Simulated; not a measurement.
# Cl in place of F across 4 hosts

Each run holds one such defect in a supercell of its host and relaxes the ions at the host's lattice; DFT with the program (plane waves and PAW, scalar-relativistic, PBE). A charged cell has a uniform background.

| host | source of the cell | atoms in the cell | neighbours in the host (Å) | after relaxing (Å) | change (%) | gap on the mesh (eV) |
| --- | --- | --- | --- | --- | --- | --- |
| LiF (Fm-3m, rock salt) | COD | 54 | 6 Li at 2.01 | 2.20 | +9.4 | 8.2 |
| MgF2 (Pnnm) | MP | 36 | 3 Mg at 2.02 | 2.22–2.32 | +13.1 | 5.9 |
| ZnF2 (Pbcn) | MP | 24 | 3 Zn at 1.99–2.08 | 2.22–2.29 | +10.7 | 3.6 |
| MgF2 (Pa-3) | MP | 24 | 3 Mg at 2.05 | ? | ? | ? |
| YF3 (Pnma) | MP | 32 | 3 Y at 2.30–2.48 | 2.48–2.59 | +7.3 | 6.6 |

Question: Estimate the withheld values for MgF2 (Pa-3).

Answer: after relaxing (Å): 2.27; change (%): +11.0; gap on the mesh (eV): 6.2. The neighbours move outwards in every host. The change is +13.1 % in MgF2 (Pnnm) at one end and +7.3 % in YF3 (Pnma) at the other. The rank correlation of the change with the host's own bond length is -0.30.

A straight line through the other 4 rows, relaxed distance = 0.524 + 0.852 × host's bond length (rms miss 0.03 Å), gives 2.27 Å for host's bond length = 2.05, inside the range of the rows; the run gives 2.27 Å, no farther from the line than the rows themselves.

The perfect cells hold 24 to 54 atoms, so the defects feel their images. The calculated pressure of the neutral cells reaches 10 GPa. The atoms started on their sites, so minima off the site may be missed. Runs in which the defect rebuilt its surroundings (a neighbour moved by more than 0.75 Å, or the shell split) are left out, so the table shows the tamer cases.

Cost: 5 timed runs behind this (inputs of 24 to 54 atoms) needed 40 s to 8.8 min of wall time each (median 2.8 min), on one thread of various AMD EPYC, Arm Neoverse and Intel Xeon processors. Launch command of the longest: `dft run input.yaml --threads 1 --pin off --max-ram 3072MiB --backend cpu --events-out ev --progress --plain --runs-dir out`. The machines were shared, and the program was a development build.
